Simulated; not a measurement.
Set up this calculation, as the native input.

* Task: single point
* Functional: PBE
* Potentials or basis: built-in PAW
* Cutoff: 420 eV (not typed: the program's choice for these potentials)
* k mesh: 6 × 6 × 5
* Occupations: gaussian, width 0.014 eV
* Spin: no spin polarisation

Crystal: SiO2.

```
Si O
1.0
     4.91656    0.00000    0.00000
    -2.45828    4.25786    0.00000
     0.00000    0.00000    5.43163
Si O
3 6
Cartesian
  2.3049 0.0000 3.6211
  1.3058 2.2618 0.0000
  -1.1524 1.9961 1.8105
  3.2409 0.6154 2.4561
  2.7632 2.4989 0.6455
  1.3708 1.1435 4.2666
  0.3049 1.7589 1.1650
  0.7826 3.6424 4.7861
  -1.0875 3.1144 2.9756
```

The cell comes from a database or a generator and needn't be the stable form of this composition.

One way to write it, as run:

input.yaml

```yaml
crystal:
  lattice:
    - [4.9165578074, 0.0, 0.0]
    - [-2.4582789037, 4.2578639604, 0.0]
    - [0.0, 0.0, 5.4316252501]
  atoms:
    - { symbol: Si, position: [0.46879823, 0.0, 0.6666666667] }
    - { symbol: Si, position: [0.53120177, 0.53120177, 0.0] }
    - { symbol: Si, position: [0.0, 0.46879823, 0.3333333333] }
    - { symbol: O, position: [0.73143979, 0.14453836, 0.4521804] }
    - { symbol: O, position: [0.85546164, 0.58690143, 0.1188470667] }
    - { symbol: O, position: [0.41309857, 0.26856021, 0.7855137333] }
    - { symbol: O, position: [0.26856021, 0.41309857, 0.2144862667] }
    - { symbol: O, position: [0.58690143, 0.85546164, 0.8811529333] }
    - { symbol: O, position: [0.14453836, 0.73143979, 0.5478196] }
hamiltonian:
  xc: pbe
  pseudopotentials: { kind: paw }
kpoints:
  mp_grid: { grid: [6, 6, 5] }
scf:
  occupations: { method: gaussian, width: 0.014 }
output:
  forces: true
  stress: true
  eigenvalues: true
```

Potentials or basis: built-in PAW.

Run with:

```sh
$ dft run input.yaml --threads 4 --pin off --max-ram 11264MiB --backend cpu --events-out ev --progress --plain --runs-dir out
```

Results of the run:

```json
{"Pressure": "5.6 GPa", "Largest force": "0.284 eV/Å", "Band gap on the k mesh": "5.95 eV, indirect (least direct gap 6.25 eV)"}
```

Caveat: odd divisions of the mesh miss points on the zone boundary, where band edges often lie, so the gap on the mesh can be too wide; the pressure holds a Pulay correction of +0.6 GPa for the finite cutoff.

It took 4.3 s on 4 threads of Arm Neoverse N1, on a shared host, peak memory 0.39 GiB.
